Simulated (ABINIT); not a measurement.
A calculation with ABINIT 10.8.3 (patched build) of NbGa3 (ASE script, Cartesian positions):

The input run.py:

```python
import json, os
import numpy as np
from ase.units import GPa
from ase.calculators.abinit import Abinit, AbinitProfile
from ase.io import read

atoms = read('NbGa3.xyz')

profile = AbinitProfile(command='abinit', pp_paths=[os.path.abspath('pseudos')])
params = dict(
    pps='pawxml', xc='PBE',
    ecut=462.5936,
    pawecutdg=925.1871,
    kptopt=1,
    ngkpt=[10, 10, 10],
    nshiftk=1,
    shiftk=[0.0, 0.0, 0.0],
    ixc=11,
    nband=32,
    occopt=3,
    tsmear=0.05,
    nstep=100,
    tolvrs=1e-09,
    prtwf=0,
    prtden=0,
)

atoms.calc = Abinit(profile=profile, directory='run', **params)
energy = atoms.get_potential_energy()
forces = atoms.get_forces()
stress = atoms.get_stress()
print(f'energy {energy:.6f} eV')
print('forces (eV/A)')
print(np.round(forces, 5))
print('stress (GPa, Voigt, tension positive)', np.round(stress / GPa, 4))
json.dump(dict(energy=energy, forces=forces.tolist(), stress=stress.tolist(), cell=atoms.cell.tolist(), frac=atoms.get_scaled_positions(wrap=False).tolist()), open('results.json', 'w'))
```

File NbGa3.xyz:

```xyz
4
Lattice="-1.8965000000 1.8965000000 4.3524500000 1.8965000000 -1.8965000000 4.3524500000 1.8965000000 1.8965000000 -4.3524500000" Properties=species:S:1:pos:R:3 pbc="T T T"
Nb     0.0000000000      0.0000000000      0.0000000000
Ga     1.8965000000      0.0000000000      2.1762250000
Ga     0.0000000000      1.8965000000      2.1762250000
Ga     0.0000000000      0.0000000000      4.3524500000
```

Potentials or basis: JTH PAW PBE v2.0.

Command:

```bash
$ python run.py
```

Task: Write the same calculation in another form: native input, structure from a POSCAR.

Result: As run:

File run.abi:

```
# Pseudopotentials
pp_dirpath "./"
pseudos "Nb.GGA_PBE-JTH.xml, Ga.GGA_PBE-JTH.xml"

# Structure
structure "poscar:POSCAR"
natom 4

# Plane-wave basis
ecut 17.0
pawecutdg 34.0

# k points
kptopt 1
ngkpt 10 10 10
nshiftk 1
shiftk 0.0 0.0 0.0

# Exchange and correlation
ixc 11

# Bands and occupations
nband 32
occopt 3
tsmear 0.05 eV

# SCF cycle
nstep 100
tolvrs 1.0e-9

# Output
iomode 3
prtwf 0
prteig 0
prtebands 0
enunit 1
prtden 1
prtvha 1
prtvclmb 1
prtpot 1
```

File POSCAR:

```
NbGa3
1.0
   -1.8965000000      1.8965000000      4.3524500000
    1.8965000000     -1.8965000000      4.3524500000
    1.8965000000      1.8965000000     -4.3524500000
Nb Ga
1 3
Direct
    0.0000000000      0.0000000000      0.0000000000  Nb
    0.2500000000      0.7500000000      0.5000000000  Ga
    0.7500000000      0.2500000000      0.5000000000  Ga
    0.5000000000      0.5000000000      0.0000000000  Ga
```

Potentials or basis: JTH PAW PBE v2.0.

The run is started by

```console
$ abinit run.abi > log 2>&1
```

Both were run:

|  | ASE script, Cartesian positions | native input, structure from a POSCAR |
| --- | --- | --- |
| Pressure | 3.4 GPa | 3.4 GPa |
| Band gap on the k mesh | none (metal or under the smearing width) | none (metal or under the smearing width) |
| Valence electrons inside the program's atomic spheres | Nb 10.21; Ga 11.07, 11.12 | Nb 10.21; Ga 11.07, 11.12 |

Keys that steer only the numerical path or the files written may differ.

Cost: two timed runs behind this (PBE single point; inputs of 4 atoms) took 3.9 min of wall time each, on one thread of Intel Xeon Platinum 8488C (Sapphire Rapids). The hosts were shared, so the times are rough.
